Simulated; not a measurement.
## SrC2: the effect of functional

The system is SrC2.

```
Sr C
1.0
    -2.02935    2.02935    3.33728
     2.02935   -2.02935    3.33728
     2.02935    2.02935   -3.33728
Sr C
1 2
Direct
  0.00000 0.00000 0.00000
  0.58800 0.58800 0.00000
  0.41200 0.41200 0.00000
```

The cell isn't the ideal one: volume scaled by 0.96.

Alike in all runs:

- Program: an electronic-structure code
- Task: single point
- Potentials or basis: all-electron LAPW, scalar-relativistic
- Basis error allowed: 0.002 eV/atom
- k mesh: 9 × 9 × 9
- Occupations: fermi-dirac, width 0.05 eV
- Spin: no spin polarisation

```csv
functional,cutoff,gap on the mesh (eV),pressure (GPa),largest force (eV/Å)
LDA,712 eV (chosen from the basis error),1.75,6.4,7.72
PBEsol,707 eV (chosen from the basis error),?,?,?
r2SCAN,705 eV (chosen from the basis error),2.25,10.2,7.66
```

Task: What does the run with functional PBEsol give?

Result: gap on the mesh 1.79 eV; pressure 9.1 GPa; largest force 8.34 eV/Å.

Caveats: an odd mesh through Γ misses points on the zone boundary, where band edges often lie; forces of over 1 eV/Å show positions far from the minimum, so gaps and moduli don't describe the material at rest.

Runs at the PBE level aren't shown here.

Wall time of the runs with 3 atoms in the input: LDA single point, 48 s; r2SCAN single point, 51 s; PBEsol single point, 54 s. They ran on 2 threads of Arm Neoverse V1. The times give a sense of scale, and aren't a controlled comparison. The hosts were shared with other jobs. The program was a development build.
